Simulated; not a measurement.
TaRu (P4/mmm) under several functionals

Plane-wave DFT with scalar-relativistic PAW potentials. The same structure was relaxed (cell and atoms, symmetry kept) in separate runs at each level. No spin polarisation.

| level | cutoff (eV) | k mesh | V (Å³/atom) | a (Å) | c (Å) | B0 (GPa) |
| --- | --- | --- | --- | --- | --- | --- |
| LDA | 420 | 14×14×12 | 15.171 | 3.002 | 3.367 | – |
| PBEsol | 420 | 14×14×12 | 15.482 | 3.023 | 3.387 | 274 |
| PBE+D3(BJ) | 420 | 14×14×12 | 15.574 | 3.030 | 3.392 | – |
| r2SCAN | 500 | 14×14×12 | 15.716 | 3.043 | 3.394 | 270 |

Problem. Where does PBE (420 eV, k mesh 14×14×12) fall?

Solution. V (Å³/atom) 15.986, a (Å) 3.056, c (Å) 3.423, B0 (GPa) 253. Its volume is the largest of the set. The usual order of volumes, LDA < PBEsol < PBE, holds here (15.171, 15.482, 15.986 Å³/atom). As a rule LDA overbinds; PBEsol, built on the gradient expansion of slowly varying densities, lies between LDA and PBE; PBE's stronger gradient term for exchange weakens bonds. Adding D3 to PBE changes the volume by -2.6 %; the term is attractive, so it pulls cells in. In metals the pairwise form ignores screening by the conduction electrons and often pulls in too far. r2SCAN lies 1.7 % under PBE in volume. B0 goes from 274.3 to 252.8 GPa as the volume grows by 3.3 %; on one curve with B' = 4.4 the volume alone, B ∝ V^(−B'), would give 238.4 GPa, and the rest of the difference is the functional's own stiffness.

Spin–orbit coupling is left out, which can shift energies with elements as heavy as these.

Run times: 26 of the runs behind this (inputs of 2 atoms) needed 15 s to 2.9 min of wall time each (median 35 s), on one thread of various Arm Neoverse and Intel Xeon processors (where recorded). Of these: PBEsol fixed-volume relaxation (7 runs), 15 to 33 s each; LDA cell relaxation, 27 s; PBE cell relaxation, 65 s; r2SCAN cell relaxation, 2.9 min. The times give a sense of scale, and aren't a controlled comparison. Some hosts were shared, so the times are rough. The program was a development build.
